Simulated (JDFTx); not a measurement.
# ZrS2 (P-3m1) in JDFTx: notebook

One crystal, ZrS2, is run at these levels: LDA, PBE, PBEsol, RPBE, BLYP; tasks: relaxation of cell and atoms.

Everything below comes from runs of JDFTx 1.7.0 (patched build). Logs are shortened: lines on timing, memory, paths and dates and some standing lists are left out, and cuts for length are marked. The log counts tension as positive stress, the text compression.

### Step 1. The structure

Symmetry: P-3m1, No. 164, trigonal system. Conventional cell: a = 3.691 Å, b = 3.691 Å, c = 6.041 Å, α = 90.00°, β = 90.00°, γ = 120.00°. Zr (site symmetry -3m) is surrounded by 6 S at 2.57 Å. Around S (site symmetry 3m) lie 3 Zr at 2.57 Å.

The cell is a database's computed one.

### Step 2. Relaxation of cell and atoms, LDA

File ZrS2.in:

```
lattice \
    6.9757020403    -3.4878510202     0.0000000000 \
    0.0000000000     6.0411351761     0.0000000000 \
    0.0000000000     0.0000000000    11.4159810467
coords-type Cartesian
ion Zr     0.0000000000     0.0000000000     0.0000000000 1
ion S     -0.0000000003     4.0274234510     2.7159757083 1
ion S      3.4878510205     2.0137117252     8.7000053383 1

ion-species pseudo/Zr.upf
ion-species pseudo/S.upf
elec-cutoff 40 320
elec-ex-corr lda-PW
kpoint-folding 2 2 1
elec-smearing Fermi 0.0018374661
elec-n-bands 18
electronic-SCF nIterations 100 energyDiffThreshold 1e-09
electronic-minimize nIterations 30 energyDiffThreshold 1e-7
forces-output-coords Cartesian
lattice-minimize nIterations 40 energyDiffThreshold 1e-6

dump-name run.$VAR
dump End Ecomponents EigStats BandEigs Kpoints Forces Stress
```

Potentials or basis: SG15-PBE-1.2 with smoothed tails.

The run is started by

```sh
$ jdftx -c 1 -i ZrS2.in -o ZrS2.out
```

Standard output:

```text
*************** JDFTx 1.7.0 (patched build) ***************

Input parsed successfully to the following command list (including defaults):
[... the input with its defaults ...]

---------- Setting up symmetries ----------

Found 24 point-group symmetries of the bravais lattice
Found 12 space-group symmetries with basis
Applied RMS atom displacement 3.15935e-10 bohrs to make symmetries exact.

---------- Initializing the Grid ----------
R =
[       6.9757     -3.48785            0  ]
[            0      6.04114            0  ]
[            0            0       11.416  ]
unit cell volume = 481.083
G =
[   0.900724   0.520033         -0  ]
[          0    1.04007          0  ]
[          0         -0   0.550385  ]
Minimum fftbox size, Smin = [  60  60  92  ]
Chosen fftbox size, S = [  60  60  96  ]

---------- Initializing tighter grid for wavefunction operations ----------
R =
[       6.9757     -3.48785            0  ]
[            0      6.04114            0  ]
[            0            0       11.416  ]
unit cell volume = 481.083
G =
[   0.900724   0.520033         -0  ]
[          0    1.04007          0  ]
[          0         -0   0.550385  ]
Minimum fftbox size, Smin = [  40  40  68  ]
Chosen fftbox size, S = [  40  40  70  ]

---------- Exchange Correlation functional ----------
Initalized Slater LDA exchange.
Initalized Perdew-Wang LDA correlation.

---------- Setting up pseudopotentials ----------
Width of ionic core gaussian charges (only for fluid interactions / plotting) set to 0

Reading pseudopotential file 'pseudo/Zr.upf':
  'Zr' pseudopotential, 'PBE' functional
  WARNING: this pseudopotential is for another kind of functional than that of the calculation, 'lda-PW'.
  Generated using ONCVPSP code by D. R. Hamann
  12 valence electrons, 0 orbitals, 6 projectors, 602 radial grid points, with lMax = 2
  Core radius for overlap checks: 2.10 bohrs.

Reading pseudopotential file 'pseudo/S.upf':
  'S' pseudopotential, 'PBE' functional
  WARNING: this pseudopotential is for another kind of functional than that of the calculation, 'lda-PW'.
  Generated using ONCVPSP code by D. R. Hamann
  6 valence electrons, 0 orbitals, 4 projectors, 602 radial grid points, with lMax = 1
  Core radius for overlap checks: 1.63 bohrs.

Initialized 2 species with 3 total atoms.

Folded 1 k-points by 2x2x1 to 4 k-points.

---------- Setting up k-points, bands, fillings ----------
Reduced to 2 k-points under symmetry.
Computing the number of bands and number of electrons
Calculating initial fillings.
nElectrons:  24.000000   nBands: 18   nStates: 2

----- Setting up reduced wavefunction bases (one per k-point) -----
average nbasis = 5816.250 , ideal nbasis = 5813.045

---------- Setting up ewald sum ----------
Optimum gaussian width for ewald sums = 2.602934 bohr.
Real space sum over 1521 unit cells with max indices [  6  6  4  ]
Reciprocal space sum over 2873 terms with max indices [  6  6  8  ]

---------- Allocating electronic variables ----------
Initializing wave functions:  (No orbitals for LCAO)  bandwidth-limited random numbers

--------- Lattice Minimization ---------

Setting the auxilliary hamiltonian equal to the subspace hamiltonian.

-------- Electronic minimization -----------
Will mix electronic density at each iteration.
	FillingsUpdate:  mu: +1.204386183  nElectrons: 24.000000
	FillingsUpdate:  mu: -0.551780997  nElectrons: 24.000000
SCF: Cycle:  0   F: -54.010714815594461   dF: -1.518e+01   |Residual|: 1.989e+00   |deigs|: 1.761e+00
	FillingsUpdate:  mu: -0.490771695  nElectrons: 24.000000
SCF: Cycle:  1   F: -51.869928348388861   dF: +2.141e+00   |Residual|: 2.178e+00   |deigs|: 3.541e-01
	FillingsUpdate:  mu: -0.464684365  nElectrons: 24.000000
SCF: Cycle:  2   F: -48.001944560631649   dF: +3.868e+00   |Residual|: 2.462e+00   |deigs|: 9.753e-02
	FillingsUpdate:  mu: +0.300000000  nElectrons: 24.000000
SCF: Cycle:  3   F: -63.990154394688474   dF: -1.599e+01   |Residual|: 1.799e+00   |deigs|: 1.280e+00
	FillingsUpdate:  mu: +0.061270869  nElectrons: 24.000000
SCF: Cycle:  4   F: -66.598006952806358   dF: -2.608e+00   |Residual|: 1.477e+00   |deigs|: 4.982e-01
	FillingsUpdate:  mu: -0.004511659  nElectrons: 24.000000
SCF: Cycle:  5   F: -62.369670975529544   dF: +4.228e+00   |Residual|: 1.721e+00   |deigs|: 1.800e-01
	FillingsUpdate:  mu: +0.080934990  nElectrons: 24.000000
SCF: Cycle:  6   F: -59.156375770453955   dF: +3.213e+00   |Residual|: 2.458e+00   |deigs|: 9.232e-02
	FillingsUpdate:  mu: +0.063586672  nElectrons: 24.000000
SCF: Cycle:  7   F: -40.277054308959400   dF: +1.888e+01   |Residual|: 4.237e+00   |deigs|: 6.035e-01
	FillingsUpdate:  mu: +0.017039797  nElectrons: 24.000000
SCF: Cycle:  8   F: -28.399766910597329   dF: +1.188e+01   |Residual|: 5.574e+00   |deigs|: 4.557e-01
	FillingsUpdate:  mu: +0.099986044  nElectrons: 24.000000
SCF: Cycle:  9   F: -33.389033170111681   dF: -4.989e+00   |Residual|: 4.843e+00   |deigs|: 3.308e-01
	FillingsUpdate:  mu: -0.045294858  nElectrons: 24.000000
SCF: Cycle: 10   F: -9.579262293037338   dF: +2.381e+01   |Residual|: 6.627e+00   |deigs|: 8.319e-01
	FillingsUpdate:  mu: +0.128732630  nElectrons: 24.000000
SCF: Cycle: 11   F: -38.562465503685807   dF: -2.898e+01   |Residual|: 4.193e+00   |deigs|: 1.039e+00
	FillingsUpdate:  mu: +0.372787410  nElectrons: 24.000000
SCF: Cycle: 12   F: -67.256912488538632   dF: -2.869e+01   |Residual|: 7.950e-01   |deigs|: 1.042e+00
[... 84 lines left out ...]
# Energy components:
   Eewald =      -46.6085508621632982
       EH =       17.8414334592265860
     Eloc =      -61.1003567068263678
      Enl =       10.8833368993294108
      Exc =      -10.2604224094940868
       KE =       21.3319057983395837
-------------------------------------
     Etot =      -67.9126538215881794
       TS =        0.0000082219797115
-------------------------------------
        F =      -67.9126620435678916

LatticeMinimize: Iter:   0  F: -67.912662043567892  |grad|_K:  2.168e-02

-------- Electronic minimization -----------
Will mix electronic density at each iteration.
	FillingsUpdate:  mu: +0.252491605  nElectrons: 24.000000
	FillingsUpdate:  mu: +0.252049818  nElectrons: 24.000000
SCF: Cycle:  0   F: -67.910968513782890   dF: +1.214e-03   |Residual|: 1.863e-02   |deigs|: 7.749e-05
	FillingsUpdate:  mu: +0.252289525  nElectrons: 24.000000
SCF: Cycle:  1   F: -67.912852519865936   dF: -1.884e-03   |Residual|: 7.345e-03   |deigs|: 2.825e-03
	FillingsUpdate:  mu: +0.252744808  nElectrons: 24.000000
SCF: Cycle:  2   F: -67.913076016300067   dF: -2.235e-04   |Residual|: 2.691e-03   |deigs|: 5.790e-04
	FillingsUpdate:  mu: +0.253054482  nElectrons: 24.000000
SCF: Cycle:  3   F: -67.913100770465775   dF: -2.475e-05   |Residual|: 1.107e-03   |deigs|: 3.098e-04
	FillingsUpdate:  mu: +0.253238021  nElectrons: 24.000000
SCF: Cycle:  4   F: -67.913104870509372   dF: -4.100e-06   |Residual|: 5.248e-04   |deigs|: 2.394e-04
	FillingsUpdate:  mu: +0.253285983  nElectrons: 24.000000
SCF: Cycle:  5   F: -67.913105350637494   dF: -4.801e-07   |Residual|: 1.001e-04   |deigs|: 4.516e-05
	FillingsUpdate:  mu: +0.253292304  nElectrons: 24.000000
SCF: Cycle:  6   F: -67.913105473421254   dF: -1.228e-07   |Residual|: 7.878e-05   |deigs|: 8.530e-06
	FillingsUpdate:  mu: +0.253298827  nElectrons: 24.000000
SCF: Cycle:  7   F: -67.913105518906661   dF: -4.549e-08   |Residual|: 3.077e-05   |deigs|: 5.901e-06
	FillingsUpdate:  mu: +0.253297440  nElectrons: 24.000000
SCF: Cycle:  8   F: -67.913105531946130   dF: -1.304e-08   |Residual|: 1.800e-05   |deigs|: 2.390e-06
	FillingsUpdate:  mu: +0.253298731  nElectrons: 24.000000
SCF: Cycle:  9   F: -67.913105536332168   dF: -4.386e-09   |Residual|: 5.014e-06   |deigs|: 1.034e-06
	FillingsUpdate:  mu: +0.253297657  nElectrons: 24.000000
SCF: Cycle: 10   F: -67.913105538095820   dF: -1.764e-09   |Residual|: 6.168e-06   |deigs|: 1.433e-06
	FillingsUpdate:  mu: +0.253297670  nElectrons: 24.000000
SCF: Cycle: 11   F: -67.913105538764739   dF: -6.689e-10   |Residual|: 1.272e-06   |deigs|: 2.761e-07
	FillingsUpdate:  mu: +0.253297502  nElectrons: 24.000000
SCF: Cycle: 12   F: -67.913105539028933   dF: -2.642e-10   |Residual|: 2.494e-06   |deigs|: 1.957e-07
[... 398 lines left out ...]
-------- Electronic minimization -----------
Will mix electronic density at each iteration.
	FillingsUpdate:  mu: +0.289335463  nElectrons: 24.000000
	FillingsUpdate:  mu: +0.289287829  nElectrons: 24.000000
SCF: Cycle:  0   F: -67.918336206010721   dF: +2.222e-08   |Residual|: 1.353e-04   |deigs|: 4.498e-09
	FillingsUpdate:  mu: +0.289300725  nElectrons: 24.000000
SCF: Cycle:  1   F: -67.918336278013641   dF: -7.200e-08   |Residual|: 6.416e-05   |deigs|: 2.742e-05
	FillingsUpdate:  mu: +0.289310503  nElectrons: 24.000000
SCF: Cycle:  2   F: -67.918336291722099   dF: -1.371e-08   |Residual|: 1.859e-05   |deigs|: 1.345e-05
	FillingsUpdate:  mu: +0.289312595  nElectrons: 24.000000
SCF: Cycle:  3   F: -67.918336292479793   dF: -7.577e-10   |Residual|: 7.789e-06   |deigs|: 2.232e-06
	FillingsUpdate:  mu: +0.289313810  nElectrons: 24.000000
SCF: Cycle:  4   F: -67.918336292623195   dF: -1.434e-10   |Residual|: 3.547e-06   |deigs|: 1.800e-06
SCF: Converged (|Delta E|<1.000000e-09 for 2 iters).

Setting wave functions to eigenvectors of Hamiltonian
LatticeMinimize: 	Undoing step.

-------- Electronic minimization -----------
Will mix electronic density at each iteration.
	FillingsUpdate:  mu: +0.289313810  nElectrons: 24.000000
	FillingsUpdate:  mu: +0.289313567  nElectrons: 24.000000
SCF: Cycle:  0   F: -67.918336292423561   dF: +2.160e-11   |Residual|: 2.883e-06   |deigs|: 1.256e-10
	FillingsUpdate:  mu: +0.289313693  nElectrons: 24.000000
SCF: Cycle:  1   F: -67.918336292479822   dF: -5.626e-11   |Residual|: 1.327e-06   |deigs|: 6.534e-07
	FillingsUpdate:  mu: +0.289313806  nElectrons: 24.000000
SCF: Cycle:  2   F: -67.918336292491588   dF: -1.177e-11   |Residual|: 6.154e-07   |deigs|: 3.896e-07
SCF: Converged (|Delta E|<1.000000e-09 for 2 iters).

Setting wave functions to eigenvectors of Hamiltonian
LatticeMinimize: 	Step failed: resetting history.
# Lattice vectors:
R =
[      7.14115     -3.57057            0  ]
[ -1.40796e-12      6.18441            0  ]
[            0            0      10.3306  ]
unit cell volume = 456.238

# Strain tensor in Cartesian coordinates:
[    0.0237172 -2.01768e-13            0  ]
[ -2.01837e-13    0.0237172            0  ]
[            0            0   -0.0950772  ]

# Stress tensor in Cartesian coordinates [Eh/a0^3]:
[ -1.46126e-05            0            0  ]
[            0 -1.46126e-05            0  ]
[            0            0 -3.23301e-05  ]

# Ionic positions in cartesian coordinates:
ion Zr   0.000000000034124   0.000000000034124  -0.000000000030164 1
ion S  -0.000000000000813   4.122942841793018   2.443469561613027 1
ion S   3.570573239350098   2.061471420912867   7.887112001450295 1
[... 6 lines left out ...]
# Energy components:
   Eewald =      -49.1154542834716068
       EH =       15.9012995018093530
     Eloc =      -56.7050793057263647
      Enl =       10.8983133663374971
      Exc =      -10.2908640146437982
       KE =       21.3934712032080654
-------------------------------------
     Etot =      -67.9183135324868488
       TS =        0.0000227600047326
-------------------------------------
        F =      -67.9183362924915883

LatticeMinimize: Iter:   7  F: -67.918336292491588  |grad|_K:  1.229e-02  alpha:  3.415e-07

-------- Electronic minimization -----------
Will mix electronic density at each iteration.
	FillingsUpdate:  mu: +0.289313806  nElectrons: 24.000000
	FillingsUpdate:  mu: +0.290951015  nElectrons: 24.000000
SCF: Cycle:  0   F: -67.917317415838440   dF: +6.078e-04   |Residual|: 1.457e-02   |deigs|: 4.743e-05
	FillingsUpdate:  mu: +0.290297170  nElectrons: 24.000000
SCF: Cycle:  1   F: -67.918323999929044   dF: -1.007e-03   |Residual|: 5.474e-03   |deigs|: 2.155e-03
	FillingsUpdate:  mu: +0.289723811  nElectrons: 24.000000
[... 8 further cycles ...]
SCF: Cycle: 10   F: -67.918476242500105   dF: -8.074e-10   |Residual|: 5.264e-06   |deigs|: 4.056e-07
	FillingsUpdate:  mu: +0.289335016  nElectrons: 24.000000
SCF: Cycle: 11   F: -67.918476242805028   dF: -3.049e-10   |Residual|: 8.755e-07   |deigs|: 1.924e-07
SCF: Converged (|Delta E|<1.000000e-09 for 2 iters).

Setting wave functions to eigenvectors of Hamiltonian
# Lattice vectors:
R =
[      7.14192     -3.57096            0  ]
[ -1.41483e-12      6.18509            0  ]
[            0            0      10.3331  ]
unit cell volume = 456.447
[... 494 lines left out ...]
# Energy components:
   Eewald =      -50.5163473622128976
       EH =       14.8673507585497493
     Eloc =      -54.2593594365403078
      Enl =       10.8921603975724484
      Exc =      -10.2905965084572131
       KE =       21.3877370664850801
-------------------------------------
     Etot =      -67.9190550846031442
       TS =        0.0001576726440646
-------------------------------------
        F =      -67.9192127572472089

LatticeMinimize: Iter:  16  F: -67.919212757247209  |grad|_K:  1.159e-04  alpha:  1.000e+00  linmin: -8.969e-01
LatticeMinimize: Converged (|Delta F|<1.000000e-06 for 2 iters).

Dumping 'run.eigStats' ...
	eMin: -1.531286 at state 0 ( [ +0.000000 +0.000000 +0.000000 ] spin 0 )
	HOMO: +0.297925 at state 0 ( [ +0.000000 +0.000000 +0.000000 ] spin 0 )
	mu  : +0.305666
	LUMO: +0.315574 at state 1 ( [ +0.000000 +0.500000 +0.000000 ] spin 0 )
	eMax: +0.528372 at state 1 ( [ +0.000000 +0.500000 +0.000000 ] spin 0 )
	HOMO-LUMO gap: +0.017648
	Optical gap  : +0.021727 at state 0 ( [ +0.000000 +0.000000 +0.000000 ] spin 0 )
Done!
```

Run time: 3.3 min. Hardware: 1 thread of Arm Neoverse V1, shared host; peak memory 0.14 GiB.

The run converged, but some of its settings lie outside the range that counts as converged, so its numbers aren't taken as properties of the crystal.

What came out:

| Property | Result |
| --- | --- |
| Free energy | -1848.1759 eV |
| Relaxed volume | 21.91 Å³/atom |
| Relaxed cell | a = 3.753 Å, b = 3.753 Å, c = 5.388 Å, α = 90.00°, β = 90.00°, γ = 120.00° |
| Space group after relaxing (to 0.05 Å) | P-3m1 (No. 164) |
| Energy gained by relaxing | 59.4 meV/atom |
| Ionic steps | 17 |
| Pressure after relaxing | 0.0 GPa |
| Band gap on the k mesh | 0.48 eV, indirect (least direct gap 0.59 eV) |

Caveat: the k mesh is coarse (spacing up to 1.04 Å⁻¹), so the values aren't converged; the plane waves are those of the starting cell, so after so large a change of volume the result is rough; the potentials were made for another functional, which shifts forces and pressure; an odd mesh through Γ misses points on the zone boundary, where band edges often lie.

(Continued in part 2 of 2.)
